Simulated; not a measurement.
# Field gradients of H₅NO from run to run

Cell of run 1: a computed structure from the Materials Project (it need not be an observed phase), taken as it stands.

Space group P2_12_12_1 (No. 19); a = 5.0854, b = 6.1960, c = 7.8345 Å.

```
site  Wyckoff  site symmetry       x       y       z
  H1       4a              1  0.7508  0.7157  0.3617
  H2       4a              1  0.7425  0.6991  0.5636
  H3       4a              1  0.4206  0.4230  0.3743
  H4       4a              1  0.7600  0.3038  0.5940
  H5       4a              1  0.0962  0.4219  0.3761
   N       4a              1  0.7417  0.8364  0.1638
   O       4a              1  0.7621  0.6101  0.4616
```

One atom of each set is listed.

All runs are DFT with the program (plane waves and PAW, scalar-relativistic unless spin–orbit coupling is named, Γ-centred meshes, Fermi–Dirac smearing where given) in this cell.

Run 1: PBE, atoms as given; 420 eV, 4×4×3 k-points, smearing 0.02 eV.
Run 2: r2SCAN, atoms as given; 500 eV, 4×4×3 k-points, smearing 0.02 eV.
Run 3: PBEsol, atoms as given; 420 eV, 4×4×3 k-points, smearing 0.02 eV.

```csv
run,H1 V_zz (η),N V_zz (η),O V_zz (η)
1,2.22 (0.18),-6.69 (0.02),-13.71 (0.91)
2,2.12 (0.19),-6.91 (0.02),-14.24 (0.90)
3,?,?,?
```

V_zz in 10²¹ V/m²; 3 of the 7 sets of like atoms are followed.

(1) Estimate the row of run 3.

## Answers

(1) H1: 2.27 (0.17); N: -6.40 (0.02); O: -13.15 (0.92). It lies nearest to run 1, from whose tensors on these sites it differs by 0.57 at most (largest principal value of the difference, on O).

The lattice is static: at room temperature NH₃ and water may turn and average the couplings of their hydrogen. In runs 1, 2 the atoms aren't at the calculated equilibrium (largest force 0.35, 0.73 eV/Å).

Time and hardware: 3 timed runs behind this (inputs of 28 atoms) took 38 to 82 s of wall time each, on one thread of Arm Neoverse V1. Launch command: `dft run input.yaml --threads 1 --pin off --max-ram 2560MiB --backend cpu --events-out ev --progress --plain --runs-dir out`. The hosts were shared with other jobs. The program was a development build.
